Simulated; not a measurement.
**SiO2: frozen-core PAW against all-electron methods**

```
CELL_PARAMETERS angstrom
-2.31287 2.38775 3.74400
2.38775 -2.31287 3.74400
2.36035 2.36035 -3.69652
ATOMIC_POSITIONS crystal
Si 0.00000 0.00000 0.00000
Si 0.75000 0.25000 0.50000
O 0.99838 0.62500 0.87338
O 0.37500 0.24838 0.37338
O 0.75162 0.12500 0.12662
O 0.87500 0.00162 0.62662
```

Atoms are numbered in the order listed.

Conventional cell: a = 6.783 Å, b = 6.648 Å, c = 4.981 Å, α = 90.00°, β = 131.28°, γ = 90.00°. Si (atom 1) is surrounded by 4 O at 1.61 to 1.65 Å. Around O (atom 3) lie 2 Si at 1.62 to 1.65 Å. O (atom 5) is surrounded by 2 Si at 1.61 Å.

The cell is COD entry 9006285, as deposited and not checked against the literature; nothing was relaxed. The listed cell was then made from it by scaling, straining or moving an atom.

All numbers are computed: DFT, PBEsol, PAW with the program's default frozen-core files, scalar-relativistic; DFT, PBEsol, all-electron PAW with datasets made for the crystal, scalar-relativistic; DFT, PBEsol, all-electron LAPW, scalar-relativistic.

For PAW: a Γ-centred 7×7×7 k mesh, Fermi–Dirac smearing of 0.03 eV, cutoff 420 eV, no spin polarisation; the PAW files were made with PBE, and the program remakes their frozen cores for this functional. The crystal-made all-electron datasets (AE datasets) take a cutoff of 560 eV at this cell. LAPW targets a basis error of 1 meV/atom. The runs share mesh, smearing and spin set-up. Plane-wave (PAW) pressures include the program's estimate of the Pulay term.

Stress and pressure are positive in compression.

The change that made this cell: equal xy, yz and zx engineering shear strains of +2 %.

```
                            quantity     PAW  AE datasets    LAPW
                      pressure (GPa)       ?         1.20    1.20
                     stress xx (GPa)    1.96         1.89    1.89
                     stress zz (GPa)       ?        -0.17   -0.17
                     stress yz (GPa)   -3.57        -3.57   -3.57
                     stress xz (GPa)   -3.57        -3.57   -3.57
                     stress xy (GPa)   -2.13        -2.13   -2.13
              force on Si1, y (eV/Å)   0.937        0.939   0.939
               force on O3, x (eV/Å)  -0.589       -0.588  -0.588
               force on O5, y (eV/Å)       ?       -0.222  -0.222
                       band gap (eV)   5.930        5.939   5.939
field gradient Vzz at O3 (10²¹ V/m²)    9.21         8.94       –
field gradient Vzz at O5 (10²¹ V/m²)    8.34         8.10       –
```

What belongs in the row "stress zz (GPa)", column "PAW"?

-0.09.

What belongs in the row "force on O5, y (eV/Å)", column "PAW"?

-0.227.

Fill in "PAW" for the row "pressure (GPa)".

1.27.

Timing: 3 timed runs behind this (inputs of 6 atoms) took 10 s to 4.2 min of wall time each, on 2 threads of Arm Neoverse V2. Launch command: `dft run input.yaml --threads 2 --pin off --max-ram 8192MiB --backend cpu --events-out ev --progress --plain --runs-dir out`. The hosts were shared, so the times are rough. The program was a development build.
